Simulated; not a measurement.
Level of theory: DFT PBE, scalar-relativistic, plane waves, PAW. Cutoff 420 eV, Γ-centred meshes of about 0.25 Å⁻¹ or finer for metals and 0.3 Å⁻¹ for insulators (2π included), Gaussian smearing. No spin polarisation.

These are static total energies at zero pressure.

Two forms of BaMgF4 were relaxed alike.

1.

Space group I4_1/amd:1 (No. 141). a = 8.013 Å, b = 8.013 Å, c = 7.278 Å, α = 90.00°, β = 90.00°, γ = 90.00°
| atom | site | symmetry | x | y | z |
| --- | --- | --- | --- | --- | --- |
| Ba | 4a | -4m2 | 0.0000 | 0.0000 | 0.0000 |
| Mg | 4b | -4m2 | 0.0000 | 0.0000 | 0.5000 |
| F | 16h | .m. | 0.0000 | 0.1760 | 0.3264 |

2.

Space group Cmmm (No. 65). a = 7.571 Å, b = 7.751 Å, c = 3.552 Å, α = 90.00°, β = 90.00°, γ = 90.00°
```tsv
atom	site	symmetry	x	y	z
Ba	2a	mmm	0.0000	0.0000	0.0000
Mg	2c	mmm	0.5000	0.0000	0.5000
F	4h	2mm	0.2426	0.0000	0.5000
F	4i	m2m	0.5000	0.8344	0.0000
```

Task: Which form is favoured at zero pressure, and by what margin per atom?

Result: Cell 1 is lower, by 93 meV/atom. Cell 1 has the zircon type, space group I4_1/amd (No. 141), 19.5 Å³/atom and a gap of 6.41 eV on its mesh; cell 2 has Ba and Mg ordered on rutile sites, space group Cmmm (No. 65), 17.4 Å³/atom and a gap of 5.78 eV. Counting F atoms around Ba and Mg (those within 1.25 times the shortest such distance or 1.15 times the sum of covalent radii; a plus sign parts nearer from farther groups), cell 1 has Ba 8, Mg 4 and cell 2 has Ba 6, Mg 2+4. The lower one is the more open, so pressure narrows the difference. Both come from trial cells of a structure search. A measured cell (COD), relaxed alike to Cmc2_1, lies 65 meV/atom below the lower of the two.

Kohn–Sham gaps at this level usually fall short of measured ones. With atoms moved at random, cell 1 and cell 2 came back.

Wall time of the runs, where recorded: PBE cell relaxation (3 runs, 6 to 12 atoms), 35 s to 8 min each on one thread; PBE phonon run, 4 min on 3 threads. They ran on Intel Xeon 6975P-C (Granite Rapids). Launch command of the longest: `dft run input.yaml --threads 1 --pin off --max-ram 2560MiB --backend cpu --events-out ev --progress --plain --runs-dir out`. The times give a sense of scale, and aren't a controlled comparison. The hosts were shared, and the program was a development build.
